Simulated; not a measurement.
The system is ZrO2.

```xyz
3
Lattice="0.0000 2.5451 2.5451 2.5451 0.0000 2.5451 2.5451 2.5451 0.0000" Properties=species:S:1:pos:R:3 pbc="T T T"
Zr    0.0000    0.0000    0.0000
O     3.8176    3.8176    3.8176
O     1.2725    1.2725    1.2725
```

Measurements of this composition are mostly on another form, of space group No. 14.

Base run:

```yaml
Program: an electronic-structure code
Functional: PBEsol
Potentials_or_basis: built-in PAW
Cutoff: "420 eV (not typed: the program's choice for these potentials)"
k_mesh: 9 × 9 × 9
Occupations: fixed
Spin: no spin polarisation
```

Its results: band gap on the k mesh 3.34 eV, indirect (least direct gap 3.83 eV).

Q: The run is repeated on the same cell with these changes: functional from PBEsol to RPBE; occupations from fixed to gaussian, width 0.05 eV. What comes out?

A: Band gap on the k mesh 3.46 eV, indirect (least direct gap 3.93 eV).

Caveats: odd divisions of the mesh miss points on the zone boundary, where band edges often lie, so the gap on the mesh can be too wide.

A k mesh can miss the band edges.

Run times: of two timed runs behind this (inputs of 3 atoms), the shorter needed 1.1 s of wall time and the longer 12 s, on 2 threads of Arm Neoverse N1. For example: RPBE single point, 1.1 s. The hosts were shared, and the program was a development build.
